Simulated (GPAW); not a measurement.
Runs of GPAW 26.7.0 on FeO (Wuestite). The structure is cubic, space group Fm-3m (No. 225). The conventional cell has a = 4.311 Å, b = 4.311 Å, c = 4.311 Å, α = 90.00°, β = 90.00°, γ = 90.00°. Fe (site symmetry m-3m) is surrounded by 6 O at 2.16 Å. O (site symmetry m-3m) is surrounded by 6 Fe at 2.16 Å. 

| task | level | potentials or basis | cell | smearing | band path | band points | optimizer | fmax | max steps | gap on the mesh (eV) | pressure (GPa) | moment (μB) |
| --- | --- | --- | --- | --- | --- | --- | --- | --- | --- | --- | --- | --- |
| band structure | PBEsol | PAW data sets generated in the run's folder for this functional, pw | as given | fermi-dirac 0.05 eV | GXWKGLUWLK,UX | 60 | - | - | - | - | (a) | 4.00 |
| band structure | LDA | the program's PAW data sets (release 1.2.1) made for this functional, pw | as given | fermi-dirac 0.05 eV | GXWKGLUWLK,UX | 100 | - | - | - | - | -15.3 | 4.00 |
| single point | PBE | GPAW PAW data sets (gpaw-data 1.2.1), pw | as given | gaussian 0.011 eV | - | - | - | - | - | none | 0.8 | 4.00 |
| relaxation of cell and atoms | LDA | the program's PAW data sets (release 1.2.1) made for this functional, pw | relaxed | fermi-dirac 0.05 eV | - | - | LBFGS | 0.02 eV/Å | 60 | none | 0.0 | 3.86 |
| band structure | PBE | GPAW PAW data sets (gpaw-data 1.2.1), pw | as given | fermi-dirac 0.05 eV | GXWKGLUWLK,UX | 80 | - | - | - | - | 0.8 | 4.00 |

Alike in all rows: spin collinear, ferromagnetic start; k mesh 11 × 11 × 11; cutoff (eV) 800.

Fill in the values left out.

(a) -7.0.

Caveats: a cell with one magnetic atom can't hold antiferromagnetic order, which such compounds often take; semilocal functionals often make such compounds metallic where correlation or magnetic order opens a gap, which also shifts bond lengths; so large a pressure means that the cell lies far from this level's equilibrium, or that cutoff or potentials fall short (some runs); each step starts from the last one's moments, so a moment once lost doesn't come back (some runs); the real-space grid changes only in steps as the cell moves (some runs).

A gap of «none» marks a metal or a gap under the smearing width.

Wall time of the runs with 2 atoms in the input: PBE single point, 34 s; PBEsol band structure, 61 s; PBE band structure, 63 s; LDA band structure, 76 s; LDA cell relaxation, 2.1 min. They ran on one thread of Arm Neoverse V1. Each time covers all that its run computed. The hosts were shared, so the times are rough.
